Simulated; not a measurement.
Bulk crystal (Ta₂Si) after relaxation:

```yaml
crystal:
  lattice:
    - [-3.09633, 3.09633, 2.54126]
    - [3.09633, -3.09633, 2.54126]
    - [3.09633, 3.09633, -2.54126]
  atoms:
    - { symbol: Ta, position: [0.66332, 0.83668, 0.50000] }
    - { symbol: Ta, position: [0.83668, 0.33668, 0.17337] }
    - { symbol: Ta, position: [0.33668, 0.16332, 0.50000] }
    - { symbol: Ta, position: [0.16332, 0.66332, 0.82663] }
    - { symbol: Si, position: [0.25000, 0.25000, 0.00000] }
    - { symbol: Si, position: [0.75000, 0.75000, 0.00000] }
```

Miller indices refer to the conventional cell of I4/mcm (No. 140), a = 6.193 Å, b = 6.193 Å, c = 5.083 Å, α = 90.00°, β = 90.00°, γ = 90.00°.

Consider the (101) slab of 18 planes, 11.4 Å thick with 15 Å of vacuum as cut; outer planes Ta (top) and Si (bottom), all atoms relaxed.

Theory: DFT PBE, scalar-relativistic, plane waves, PAW. Cutoff 420 eV; k points 7×7×1 on the computed 18-atom cell (Γ-centred); Gaussian smearing, width 0.10 eV; no spin polarisation. A dipole correction removes the field between periodic images along c.

Q: Predict the surface energy (mean of both faces).

A: 2.87 J/m².

Q: Predict the work function.

A: 3.47 eV (top), 4.45 eV (bottom).

Q: Give the dipole of the slab along +c, per cell.

A: 0.14 e·Å.

Q: The top two planes lie 1.283 Å apart in the bulk. How does relaxation change this?

A: The spacing becomes 0.921 Å (-28.3 %).

Spin-orbit coupling is left out, which matters for the bands of heavy elements.

Wall-clock times, where recorded: PBE cell relaxation (6 atoms), 77 s on 2 threads of Arm Neoverse V1; PBE single point (2 runs, 6 to 18 atoms), 43 s to 4.4 min each on 2 threads of Intel Xeon at 2.5 GHz (Skylake/Cascade Lake); PBE relaxation (18 atoms), 30 min on 2 threads of Intel Xeon at 2.5 GHz (Skylake/Cascade Lake). Each time covers all that its run computed. The hosts were shared with other jobs. The program was a development build.
